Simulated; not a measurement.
HfIr3, DFT, LDA, all-electron PAW with datasets made for the crystal, scalar-relativistic, run on 1 thread of Arm Neoverse V2 on a shared host.

The cell comes from COD entry 1522740, which wasn't checked; take it as a given geometry. The listed cell was then made from it by scaling, straining or moving an atom.

Command: `dft run input.yaml --threads 1 --pin off --max-ram 4096MiB --backend cpu --events-out ev --progress --plain --runs-dir out`

```yaml
crystal:
  lattice:
    - [3.8729394415, 0.0, 0.0]
    - [0.0, 3.8729394415, 0.0]
    - [0.0, 0.0, 3.8729394415]
  atoms:
    - { symbol: Hf, position: [0.0, 0.0, 0.0] }
    - { symbol: Ir, position: [0.0, 0.5, 0.5] }
    - { symbol: Ir, position: [0.5, 0.0, 0.5] }
    - { symbol: Ir, position: [0.5, 0.5, 0.0] }
kpoints:
  mp_grid: { grid: [11, 11, 11] }
scf:
  occupations: { method: fermi_dirac, width: 0.05 }
hamiltonian:
  xc: lda
  pseudopotentials: { kind: all_electron, datasets: crystal }
output:
  forces: true
  stress: true
  eigenvalues: true
  efg: { contact_densities: true }
```

(1) How large is the problem that the program sets up?

(2) Estimate the wall time and the peak memory.

(3) And the same cell and mesh by PAW with the default files, asked for forces, stress, eigenvalues, efg, write_density, write_potential, elf, on the same hardware?

Answers

(1) 56 irreducible k-points, 1021 plane waves at Γ, 48 bands.

(2) 49 s of wall time for 11 SCF iterations, with a peak of 1.1 GiB. Times on shared machines scatter by tens of per cent.

(3) 12 s, peak memory 0.49 GiB.
